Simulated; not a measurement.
**Ni$_{3}$Sn: how the energy converges with the cutoff**

Ni$_{3}$Sn, Fm-3m, a = 5.980 Å. The structure is a COD entry; whether it is the stable form wasn't checked. The program: PBE, PAW, cutoff varied, Γ-centred 12×12×12 mesh on 4 atoms, Gaussian smearing 0.10 eV; no spin polarisation. Single points at one geometry, the cutoff alone changed; ΔE is the energy at zero smearing over the run at 850 eV (runs within 0.3 meV/atom of it are left out). The runs up to 380 eV lie under the cutoff recommended for these PAW datasets.

```
cutoff (eV)  ΔE (meV/atom)
        150       77037.50
        200              ?
        250        1915.72
        300         211.32
        350          15.84
        380           4.62
        420           2.77
        460           1.58
        520           0.62
        600           0.40
```

Assume ΔE falls exponentially with the cutoff, fit y = ln ΔE against x, the cutoff in eV, to the other rows, and predict the missing value.

y = 11.252, 7.558, 5.353, 2.763, 1.530, 1.019, 0.457, -0.478, -0.916. Means x = 381.1, y = 3.1709; Σ(Δx)² = 153089, ΣΔxΔy = -4304; the slope is their ratio. y = 13.89 − 0.02812 x, a factor of ten per 82 eV. At 200 eV this gives ΔE = 3889.36 meV/atom. The run gave 12657.46, a ratio of 0.31. Between neighbouring rows the decay runs from a factor of ten per 44 eV to one per 420 eV, so one exponential is only a rough guide. The fast fall gives way to a slow tail, so a fit to low cutoffs promises convergence too early.

Timing: 12 of the runs behind this (PBE single point; inputs of 4 atoms) took 3.1 to 18 s of wall time each (median 8.4 s), on one thread of Intel Xeon Platinum 8375C (Ice Lake). Launch command: `dft run input.yaml --threads 1 --pin off --max-ram 2560MiB --backend cpu --events-out ev --progress --plain --runs-dir out`. The hosts were shared with other jobs. The program was a development build.
